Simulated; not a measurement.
**ZnCu: changes ranked by their effect on the pressure**

```yaml
crystal:
  lattice:
    - [2.94500, 0.00000, 0.00000]
    - [0.00000, 2.94500, 0.00000]
    - [0.00000, 0.00000, 2.94500]
  atoms:
    - { symbol: Zn, position: [0.50000, 0.50000, 0.50000] }
    - { symbol: Cu, position: [0.00000, 0.00000, 0.00000] }
```

Atom numbers follow the list: Zn1, Cu2.

Conventional cell: a = 2.945 Å, b = 2.945 Å, c = 2.945 Å, α = 90.00°, β = 90.00°, γ = 90.00°. Zn (atom 1) has 8 Cu at 2.55 Å as nearest neighbours. Around Cu (atom 2) lie 8 Zn at 2.55 Å.

The cell is COD entry 9008814, as deposited and not checked against the literature; nothing was relaxed.

Theory: DFT, PBE, all-electron LAPW, scalar-relativistic.

The runs use a Γ-centred 14×14×14 k mesh, Fermi–Dirac smearing of 0.05 eV, basis error target 0.5 meV/atom, no spin polarisation.

In this reference run the pressure is 2.2 GPa (positive in compression). Each change below is made alone, on the same k mesh, with fractional coordinates held unless an atom is moved; x, y and z are the Cartesian axes.

Task: One change shifts the pressure by -2.4 GPa. Which?
A. volume scaled by 0.98
B. x and y strained by +1 %, z held
C. atom 2 (Cu) moved by (0.2000, 0.0000, 0.0000) Å
D. functional r2scan
E. spin-orbit coupling on
F. no relativity

Result: B. The others give: spin-orbit coupling on, 0.0 GPa; atom 2 (Cu) moved by (0.2000, 0.0000, 0.0000) Å, +2.2 GPa; functional r2scan, -5.7 GPa; volume scaled by 0.98, +2.7 GPa; no relativity, +3.4 GPa.

Time and hardware: 7 timed runs behind this (inputs of 2 atoms) took 11 s to 2.6 min of wall time each (median 44 s), on one thread of various AMD EPYC, Arm Neoverse and Intel Xeon processors. Launch command: `dft run input.yaml --threads 1 --pin off --max-ram 2048MiB --backend cpu --events-out ev --progress --plain --runs-dir out`. The hosts were shared with other jobs. The program was a development build.
